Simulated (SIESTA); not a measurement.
MoW:

```
CELL_PARAMETERS angstrom
1.57928 -2.23430 0.00000
1.57928 2.23430 0.00000
0.00000 0.00000 4.48659
ATOMIC_POSITIONS crystal
W 0.50000 0.50000 0.50000
Mo 0.00000 0.00000 0.00000
```

The cell comes from a database or a generator and needn't be the stable form of this composition.

* Program: SIESTA 5.4.2
* Task: single point
* Functional: PBE
* Potentials or basis: PseudoDojo 0.4 standard (PBE files)
* Basis: DZP (energy shift 0.003 Ry; two zetas on semicore shells)
* Grid cutoff: 800 Ry
* Energy shift: 0.003 Ry
* k mesh: 10 × 10 × 6
* Occupations: fermi-dirac, width 0.05 eV
* Spin: no spin polarisation

On this cell: pressure 6.2 GPa; largest force under 0.003 eV/Å; band gap on the k mesh none (metal or under the smearing width).

The same run follows on a disturbed copy (atoms moved at random, drawn with an rms of 0.05 Å):

```
CELL_PARAMETERS angstrom
1.57928 -2.23430 0.00000
1.57928 2.23430 0.00000
0.00000 0.00000 4.48659
ATOMIC_POSITIONS crystal
W 0.50761 0.51712 0.50637
Mo 0.00711 0.00345 0.01141
```

Q: What changes?

A: The energy (extrapolated to zero smearing) moves by +4.4 meV/atom; pressure 6.3 GPa; largest force 0.458 eV/Å; band gap on the k mesh none (metal or under the smearing width).

Forces on the atoms (eV/Å):
```
W   -0.117 -0.198  0.395
Mo   0.118  0.199 -0.395
```

Stress tensor (GPa, compression positive):
```
 7.21  0.00 -0.06
 0.00  6.30 -0.12
-0.06 -0.12  5.40
```

Caveats: short orbitals over semicore shells can move pressures by several GPa; the basis of atomic orbitals isn't converged, which shifts pressures, moduli and gaps.

Run times: of two timed runs behind this (PBE single point; inputs of 2 atoms), the shorter took 85 s of wall time and the longer 89 s, on one thread of Arm Neoverse V2. Launch command: `siesta MoW.fdf > MoW.out 2>&1`. The hosts were shared, so the times are rough.
